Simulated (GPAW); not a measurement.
# BeSe (F-43m) in GPAW: single point with LDA

Aim: the single point of BeSe with LDA.

Everything below comes from runs of GPAW 26.7.0. Logs are shortened: lines on timing, memory, paths and dates and some standing lists are left out, and cuts for length are marked. The log counts tension as positive stress, the text compression.

## 1. The structure

Symmetry: F-43m, No. 216, cubic system. Conventional cell: a = 5.070 Å, b = 5.070 Å, c = 5.070 Å, α = 90.00°, β = 90.00°, γ = 90.00°. Around Se (site symmetry -43m) lie 4 Be at 2.20 Å. Be (site symmetry -43m) is surrounded by 4 Se at 2.20 Å.

## 2. Single point, LDA

Contents of run.py:

```python
from ase import Atoms
from ase.dft.bandgap import bandgap
from ase.io import write
from ase.units import GPa
from gpaw import GPAW, PW

atoms = Atoms(['Se', 'Be'],
              cell=[[0.0, 2.535, 2.535],
                    [2.535, 0.0, 2.535],
                    [2.535, 2.535, 0.0]],
              scaled_positions=[[0.75, 0.75, 0.75],
                                [0.0, 0.0, 0.0]],
              pbc=True)

calc = GPAW(mode=PW(600),
            xc='LDA',
            kpts={'size': (7, 7, 7), 'gamma': True},
            occupations={'name': 'fermi-dirac', 'width': 0.05},
            nbands=11,
            maxiter=120,
            txt='gpaw.txt')
atoms.calc = calc
energy = atoms.get_potential_energy()
forces = atoms.get_forces()
stress = atoms.get_stress()
calc.write('gs.gpw')
write('result.traj', atoms)
print(f'Energy: {energy:.6f} eV')
print('Forces (eV/A):')
print(forces.round(4))
print('Stress (GPa):', (stress / GPa).round(3))
print('Fermi level:', round(calc.get_fermi_level(), 4), 'eV')
print(f'Gap: {bandgap(calc)[0]:.4f} eV, direct: {bandgap(calc, direct=True)[0]:.4f} eV')
```

Potentials or basis: the program's PAW data sets (release 1.2.1) made for this functional, pw.

Started as:

```bash
OMP_NUM_THREADS=1 python run.py
```

gpaw.txt:

```text
__  _  _
 | _ |_)|_||  |
 |__||  | ||/\| - 26.7.0

Input parameters:
  mode=PW(ecut=600.0),
  kpts=MonkhorstPack(size=(7, 7, 7), gamma=True),
  maxiter=120,
  nbands=11,
  occupations=Occupations(name='fermi-dirac', width=0.05),
  xc=XC(name='LDA')

Diagonalizing LCAO Hamiltonian
Converting LCAO to pw mode

                   Se

       Be

Atoms  # Å, Bohr magnetons
|   | symbol |        x |        y |        z |    initial magnetic moments |
|---|--------|----------|----------|----------|-----------------------------|
| 0 |     Se | 3.802500 | 3.802500 | 3.802500 | ( 0.0000,  0.0000,  0.0000) |
| 1 |     Be | 0.000000 | 0.000000 | 0.000000 | ( 0.0000,  0.0000,  0.0000) |

Unit cell  # Å
| periodic |        x |        y |        z |  lengths |    angles |
|----------|----------|----------|----------|----------|-----------|
|      yes | 0.000000 | 2.535000 | 2.535000 | 3.585031 | 60.000000 |
|      yes | 2.535000 | 0.000000 | 2.535000 | 3.585031 | 60.000000 |
|      yes | 2.535000 | 2.535000 | 0.000000 | 3.585031 | 60.000000 |

Number of symmetries: 24
Symmetry operations  # r_c * U_cc + t_c -> r_c
|    | kind |            matrix            |
|----|------|------------------------------|
|  0 |  E   |  1, 0, 0,  0, 1, 0,  0, 0, 1 |
|  1 |  σ   |  1, 0, 0,  0, 0, 1,  0, 1, 0 |
|  2 |  σ   |  1, 0,-1,  0, 1,-1,  0, 0,-1 |
|  3 |  C3  |  1, 0,-1,  0, 0,-1,  0, 1,-1 |
|  4 |  C3  |  1,-1, 0,  0,-1, 1,  0,-1, 0 |
|  5 |  σ   |  1,-1, 0,  0,-1, 0,  0,-1, 1 |
|  6 |  σ   |  0, 1, 0,  1, 0, 0,  0, 0, 1 |
|  7 |  C3  |  0, 1, 0,  0, 0, 1,  1, 0, 0 |
|  8 |  C2  |  0, 1,-1,  1, 0,-1,  0, 0,-1 |
|  9 |  S4  |  0, 1,-1,  0, 0,-1,  1, 0,-1 |
| 10 |  C3  |  0, 0, 1,  1, 0, 0,  0, 1, 0 |
| 11 |  σ   |  0, 0, 1,  0, 1, 0,  1, 0, 0 |
| 12 |  S4  |  0, 0,-1,  1, 0,-1,  0, 1,-1 |
| 13 |  C3  |  0, 0,-1,  0, 1,-1,  1, 0,-1 |
| 14 |  S4  |  0,-1, 1,  1,-1, 0,  0,-1, 0 |
| 15 |  C2  |  0,-1, 1,  0,-1, 0,  1,-1, 0 |
| 16 |  C3  |  0,-1, 0,  1,-1, 0,  0,-1, 1 |
| 17 |  S4  |  0,-1, 0,  0,-1, 1,  1,-1, 0 |
| 18 |  S4  | -1, 1, 0, -1, 0, 1, -1, 0, 0 |
| 19 |  C3  | -1, 1, 0, -1, 0, 0, -1, 0, 1 |
| 20 |  C3  | -1, 0, 1, -1, 1, 0, -1, 0, 0 |
| 21 |  S4  | -1, 0, 1, -1, 0, 0, -1, 1, 0 |
| 22 |  σ   | -1, 0, 0, -1, 1, 0, -1, 0, 1 |
| 23 |  C2  | -1, 0, 0, -1, 0, 1, -1, 1, 0 |

BZ-sampling:
  Number of BZ points: 343
  Number of IBZ points: 20

  Monkhorst-Pack size: [7, 7, 7]
  Monkhorst-Pack shift: [0, 0, 0]

K-points  # in reciprocal-cell coordinates
|     |                                coordinates |     weight |
|-----|--------------------------------------------|------------|
|   0 | (  0.00000000,   0.00000000,   0.00000000) | 0.00291545 |
|   1 | (  0.14285714,   0.14285714,   0.00000000) | 0.01749271 |
|   2 | (  0.14285714,   0.14285714,   0.14285714) | 0.02332362 |
|   3 | (  0.28571429,   0.14285714,   0.14285714) | 0.03498542 |
|   4 | (  0.28571429,   0.28571429,   0.00000000) | 0.01749271 |
|   5 | (  0.28571429,   0.28571429,   0.14285714) | 0.06997085 |
|   6 | (  0.28571429,   0.28571429,   0.28571429) | 0.02332362 |
|   7 | (  0.42857143,  -0.28571429,  -0.28571429) | 0.03498542 |
|   8 | (  0.42857143,   0.28571429,  -0.42857143) | 0.13994169 |
|   9 | (  0.42857143,   0.28571429,  -0.28571429) | 0.06997085 |
| ... |                                            |            |
|  19 | (  0.42857143,   0.42857143,   0.42857143) | 0.02332362 |

Plane wave coefficients: 1096
Cutoff: 600.0 eV

Spin-components: 1 (collinear spins)
Bands:           11
Projectors:      8
Spin-degeneracy: 2
Datatype:        complex128

Parallelization:
  kpt:    1
  domain: 1
  band:   1

Density:
  Valence electrons: 8.0
  Components: 1
  Grid points: [21 21 21]
  Charge: 0.0  # |e|

Potential:
  Grid points: [21 21 21]

species:
  Se:
    name:    Selenium
    Z:       34.0
    valence: 6
    core:    28
    charge:  0.0  # [|e|]
    compensation charges:
      type: gauss
      rc: 0.27  # [Å]
      lmax: 2
    cutoffs:
      filter: 1.77  # [Å]
      core: 2.67  # [Å]
    projectors
    | kind |    occ | energy [eV] | rcut [Å] |
    |------|--------|-------------|----------|
    |   4s |  2.000 |     -17.472 |    0.847 |
    |   4p |  4.000 |      -6.656 |    1.005 |
    |    s |        |       9.739 |    0.847 |
    |    p |        |      20.555 |    1.005 |
    |    d |        |       0.000 |    0.847 |

    Using partial waves for Se as LCAO basis

  Be:
    name:    Beryllium
    Z:       4.0
    valence: 2
    core:    2
    charge:  0.0  # [|e|]
    compensation charges:
      type: gauss
      rc: 0.25  # [Å]
      lmax: 2
    cutoffs:
      filter: 1.42  # [Å]
      core: 1.84  # [Å]
    projectors
    | kind |    occ | energy [eV] | rcut [Å] |
    |------|--------|-------------|----------|
    |   2s |  2.000 |      -5.600 |    0.794 |
    |   2p |  0.000 |      -2.099 |    0.794 |
    |    s |        |      21.612 |    0.794 |

    Using partial waves for Be as LCAO basis

Reference energy: -66410.362087  # eV

eigensolver:
  PPCG
  Converge bands: occupied
  niter=2

density mixing:
  MSR1-Mixer
  Pratt-step length: 0.05
  Maximum mixing coefficient: 0.75
  Old densities: 10
  SVD Regularization: 0.005
  Good broyden scale: 1.0
  Trust region scale: 1.0
  Backstep threshold: 4.0
  History deletion threshold: 6.0
  Fourier metric: weight=20.0, sigma=0.015

occupation numbers:
  Fermi-Dirac:
    width: 0.0500  # eV

poisson solver:
  ecut: 4800.0  # eV

xc functional:
  name: None

convergence criteria:
- Maximum [total energy] change in last 3 cyles: 0.0005 eV / valence electron
- Maximum integral of absolute [dens]ity change: 0.0001 electrons / valence electron
- Maximum integral of absolute [eigenst]ate change: 4e-08 eV^2 / valence electron
maximum number of iterations: 120

SCF iterations
|iter     | |      energy | eigst |  dens |
|---------|-|-------------|-------|-------|
|iter:   1| |  -10.156454 | -0.25 |       |
|iter:   2| |  -10.137212 | -2.50 | -0.94 |
|iter:   3| |   -9.996701 | -2.33 | -0.97 |
|iter:   4| |   -9.993123 | -3.27 | -1.59 |
|iter:   5| |   -9.993064c| -4.53 | -2.25 |
|iter:   6| |   -9.993066c| -5.64 | -3.66 |
|iter:   7| |   -9.993066c| -6.78 | -4.07c|
|iter:   8| |   -9.993066c| -7.60c| -4.71c|

Converged in 8 steps
Energy contributions relative to reference atoms: (reference = -66410.362087)

Energy contributions:
  Kinetic:          17.550134
  Coulomb:         -15.640843
  Zero:             -0.041142
  External:          0.000000
  Xc:              -11.861214
  Entropy:          -0.000000
  Spinorbit:         0.000000
  ----------------------------
  Free energy:      -9.993066
  Extrapolated:     -9.993066

dipole moment: (-1.268182, -1.268182, -1.268182)  # |e|*Ang

Fermi level: 6.552
Eigenvalues  # (at kpt = [0.000, 0.000, 0.000])
| band index |      eig [eV] | occ [0-2] |
|------------|---------------|-----------|
|          0 |        -8.975 |     2.000 |
|          1 |         5.154 |     2.000 |
|          2 |         5.154 |     2.000 |
|          3 |         5.154 |     2.000 |
|          4 |         9.645 |     0.000 |
|          5 |        10.098 |     0.000 |
|          6 |        10.098 |     0.000 |
|          7 |        10.098 |     0.000 |
|          8 |        17.301 |     0.000 |
|          9 |        17.937 |     0.000 |
|         10 |        17.938 |     0.000 |

Gap: 2.522 eV
Transition (v -> c):
  (s=0, k=0, n=3, [0.00, 0.00, 0.00]) -> (s=0, k=16, n=4, [0.43, 0.43, 0.00])
Direct/indirect transitions are different
Direct gap: 4.491 eV
Transition at: (s=0, k=0, n=3, [0.00, 0.00, 0.00])

Forces  # eV/Ang
|        x |        y |        z |
|----------|----------|----------|
|  0.00000 | -0.00000 | -0.00000 |  # Se   0
| -0.00000 | -0.00000 | -0.00000 |  # Be   1

Stress tensor  # eV/Ang^3
|         x |         y |         z |
|-----------|-----------|-----------|
| -0.006673 |  0.000000 | -0.000000 |
|  0.000000 | -0.006673 |  0.000000 |
| -0.000000 |  0.000000 | -0.006673 |

# Writing to gs.gpw (mode='')
```

Run time: 6.5 s. Hardware: 1 thread of Arm Neoverse V1, shared host; peak memory 0.13 GiB.

What came out:

```
Free energy            : -9.9931 eV
Pressure               : 1.1 GPa
Band gap on the k mesh : 2.52 eV, indirect (least direct gap 4.49 eV)
```

Levels at points of the mesh, in eV from the valence-band top:
```csv
k point,band 1,band 2,band 3,band 4,band 5,band 6,band 7
"(0.00, 0.00, 0.00)",-14.13,0.00,0.00,0.00,4.49,4.94,4.94
```

Caveat: the cutoff is short for stress and forces, so pressures can be off by a GPa or more; an odd mesh through Γ misses points on the zone boundary, where band edges often lie.

## 3. The reference run

An earlier run on the cell as given: functional PBEsol; potentials or basis PAW data sets generated in the run's folder for this functional; cutoff 800 eV; basis pw; k mesh 9 × 9 × 9; occupations fermi-dirac, width 0.05 eV; no spin polarisation.

- Pressure: 3.0 GPa
- Band gap on the k mesh: 2.47 eV, indirect (least direct gap 4.56 eV)
